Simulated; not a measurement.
**HgTe: how the energy converges with the cutoff**

HgTe, P1, a = 4.642 Å, b = 4.598 Å, c = 10.348 Å, α, β, γ = 90.3°, 90.0°, 120.2°. The program: r2SCAN, PAW, cutoff varied, Γ-centred 6×6×4 mesh on 6 atoms, Gaussian smearing 0.02 eV; no spin polarisation. Single points at one geometry with displaced atoms, the cutoff alone changed; ΔE is the energy at zero smearing over the run at 600 eV. The runs up to 350 eV lie under the cutoff recommended for these PAW datasets.

```tsv
cutoff (eV)	ΔE (meV/atom)
200	?
250	1203.69
300	104.35
350	9.13
500	0.98
```

Problem. Assume ΔE falls exponentially with the cutoff, fit y = ln ΔE against x, the cutoff in eV, to the other rows, and predict the missing value.

Solution. y = 7.093, 4.648, 2.212, -0.020. Means x = 350.0, y = 3.4832; Σ(Δx)² = 35000, ΣΔxΔy = -944.7; the slope is their ratio. y = 12.93 − 0.02699 x, a factor of ten per 85 eV. At 200 eV this gives ΔE = 1866.84 meV/atom. The run gave 9315.36, a ratio of 0.20. Between neighbouring rows the decay runs from a factor of ten per 47 eV to one per 155 eV, so one exponential is only a rough guide. The fast fall gives way to a slow tail, so a fit to low cutoffs promises convergence too early.

This form isn't the usual stable structure of the compound.

Run times: 6 of the runs behind this (r2SCAN single point; inputs of 6 atoms) needed 30 s to 2.5 min of wall time each (median 53 s), on one thread of virtual AMD Turin (Zen 5). Launch command: `dft run input.yaml --threads 1 --pin off --max-ram 2560MiB --backend cpu --events-out ev --progress --plain --runs-dir out`. The hosts were shared with other jobs. The program was a development build.
